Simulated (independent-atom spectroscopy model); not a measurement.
Calculated for a thin film: kinematic factor at the mean atomic weight, Rutherford cross section in the laboratory frame with L'Ecuyer screening, area = atoms × cross section. Energy loss, isotope splitting and nuclear resonances are left out, resolution is ideal, and atoms about as light as the ion give no peak. Conditions: 1 MeV ⁴He ions, scattering angle 150°.

Task: Which composition gives this spectrum?

```
energy (keV)  relative intensity
         845               100.0
         869                46.3
```

In this model the signal per atom, relative to the largest, is 0.720 for the peak at 845, 1.00 for the peak at 869.

A. Y₃Pd₂
B. Y₃Pd₄
C. YPd
D. Y₃Pd

Result: D. Assignments: 845 Y, 869 Pd. Intensity over signal per atom gives Y 100.0/0.720 ≈ 140, Pd 46.3/1.00 ≈ 46, in the ratio 3 : 1.
